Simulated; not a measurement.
Input and command of a calculation (plane waves; scalar-relativistic PAW potentials unless the input names others):

```yaml
crystal:
  lattice:
    - [5.0389387054, 0.0, 0.0177600529]
    - [0.0, 3.5680042011, 0.0]
    - [-1.152108055, 0.0, 9.0059163061]
  atoms:
    - { symbol: Hf, position: [0.2838760623, 0.75, 0.6526329079] }
    - { symbol: Hf, position: [0.7161239377, 0.25, 0.3473670921] }
    - { symbol: S, position: [0.88567241, 0.75, 0.1765573108] }
    - { symbol: S, position: [0.11432759, 0.25, 0.8234426892] }
    - { symbol: S, position: [0.2381557431, 0.25, 0.446670725] }
    - { symbol: S, position: [0.7618442569, 0.75, 0.553329275] }
    - { symbol: S, position: [0.5070220015, 0.2817087869, 0.8237907626] }
    - { symbol: S, position: [0.4705355553, 0.75, 0.1762534949] }
basis:
  ecutwfc: 420
kpoints:
  mp_grid: { grid: [1, 1, 1] }
hamiltonian:
  xc: pbesol
scf:
  occupations: { method: gaussian, width: 0.05 }
  max_iter: 50
output:
  forces: true
  eigenvalues: true
  stress: true
```

```bash
dft run input.yaml --threads 2 --pin off --max-ram 5120MiB --backend cpu --events-out ev --progress --plain --runs-dir out
```

Abridged log:
```
Basis set: ecut = 420 eV, 3157 PW (Γ), exchange–correlation on 72×48×128 points (8 copies of the dense FFT grid, shifted against one another)
Bands: 53, of which v1, the nominal top of the filled ones, is band 44 counted from 1 (43 counted from 0)
Symmetry: 1 space group operations
k-points: 1
SCF iter   1: F=—  HF=-36506.265798 eV  |F-HF|=—  |Δ(HF+E_count)|=         —  Δρ=2.55e-2  dr2=1.85e0  ethr=1.77e-3  ⟨swp⟩=6.0  Hψ=206  notcnv=0
SCF iter   2: F=—  HF=-36506.006041 eV  |F-HF|=—  |Δ(HF+E_count)|=   2.60e-1  Δρ=1.45e-2  dr2=3.68e-1  ethr=1.77e-3  ⟨swp⟩=3.0  Hψ=75  notcnv=0  defer=5
SCF iter   3: F=—  HF=-36506.014650 eV  |F-HF|=—  |Δ(HF+E_count)|=   8.61e-3  Δρ=4.67e-3  dr2=6.29e-2  ethr=4.18e-4  ⟨swp⟩=2.0  Hψ=70  notcnv=0  defer=3
automatic band count: iteration 3 solves 51 bands in place of 53: the levels show a gap, and the empty bands left out lie too high to hold charge; the band table lists the bands solved (type scf.n_extra_bands for more)
SCF iter   4: F=—  HF=-36506.034519 eV  |F-HF|=—  |Δ(HF+E_count)|=   1.99e-2  Δρ=1.84e-3  dr2=8.88e-3  ethr=7.14e-5  ⟨swp⟩=2.0  Hψ=94  notcnv=0  defer=3
SCF iter   5: F=—  HF=-36506.035873 eV  |F-HF|=—  |Δ(HF+E_count)|=   1.35e-3  Δρ=8.11e-4  dr2=1.29e-3  ethr=1.01e-5  ⟨swp⟩=2.0  Hψ=94  notcnv=0  defer=3
SCF iter   6: F=—  HF=-36506.036695 eV  |F-HF|=—  |Δ(HF+E_count)|=   8.22e-4  Δρ=2.66e-4  dr2=1.24e-4  ethr=1.46e-6  ⟨swp⟩=2.0  Hψ=92  notcnv=0  defer=3
SCF iter   7: F=—  HF=-36506.036841 eV  |F-HF|=—  |Δ(HF+E_count)|=   1.46e-4  Δρ=7.83e-5  dr2=1.20e-5  ethr=1.41e-7  ⟨swp⟩=2.0  Hψ=84  notcnv=0  defer=3
SCF iter   8: F=—  HF=-36506.036099 eV  |F-HF|=—  |Δ(HF+E_count)|=   7.42e-4  Δρ=2.62e-5  dr2=1.29e-6  ethr=1.37e-8  ⟨swp⟩=2.0  Hψ=93  notcnv=0  defer=3
SCF iter   9: F=—  HF=-36506.036101 eV  |F-HF|=—  |Δ(HF+E_count)|=   2.21e-6  Δρ=8.30e-6  dr2=1.62e-7  ethr=1.47e-9  ⟨swp⟩=2.0  Hψ=90  notcnv=0  defer=3
SCF iter  10: F=—  HF=-36506.036101 eV  |F-HF|=—  |Δ(HF+E_count)|=   1.02e-8  Δρ=5.51e-6  dr2=7.44e-8  ethr=1.14e-10  ⟨swp⟩=12.0  Hψ=245  notcnv=0
SCF iter  11: F=-36506.036101 eV  HF=-36506.036101 eV  |F-HF|=1.49e-8  |Δ(HF+E_count)|=   3.28e-8  Δρ=2.33e-6  dr2=1.42e-8  ethr=8.46e-11  ⟨swp⟩=4.0  Hψ=176  notcnv=0
SCF 1 converged in 11 iterations: F = -36506.036101 eV  dr2 = 1.42e-8
SCF converged after 11 iterations
Free energy (F): -36506.036101 eV
Harris-Foulkes:  -36506.036101 eV  (|F-HF|=1.49e-8)
Internal energy: -36506.036101 eV  (E = F + TS)
E sigma→0 (E₀):  -36506.036101 eV
Fermi energy:    10.043422 eV
--- Forces (eV/Å), atoms counted from 1 ---
  atom   1  Hf    -0.31053979     0.43980796     2.46484144
  atom   2  Hf     0.06520484     0.08185231    -2.98173651
  atom   3  S      0.81581019     0.01040006     1.15522666
  atom   4  S     -2.49146387    -1.16007219    -0.94958370
  atom   5  S     -0.04372139     0.44881844     0.81561244
  atom   6  S     -0.10338168    -0.23779962    -0.80158221
  atom   7  S      2.93849258     0.49963954    -0.87139445
  atom   8  S     -0.87036664    -0.08249604     1.16864096
--- Stress (GPa, compression-positive) ---
       -0.304351       1.166075       0.889445
        1.166075      40.299000      -1.788208
        0.889445      -1.788208      -3.019654
  P = ⅓ Tr σ = 12.3250 GPa (123.250 kbar)
```

Q: What is wrong with this input?

A: The fault is one k-point for a small cell (kpoints.mp_grid.grid: [6, 8, 4] → [1, 1, 1], the first being the value of the sound run). Setting it back cures it. The run converged all the same, with an energy at zero smearing 1.2 eV/atom above the reference's, pressure 12.32 GPa, largest force 3.105 eV/Å, gap on the mesh 0.85 eV, so convergence alone doesn't show that an input is right. A reference run from the same start on usual settings converged with pressure 1.74 GPa, largest force 2.448 eV/Å, gap on the mesh 0.88 eV.

It took 1 s on 2 threads of Arm Neoverse V1 (shared host), peak memory 0.32 GiB.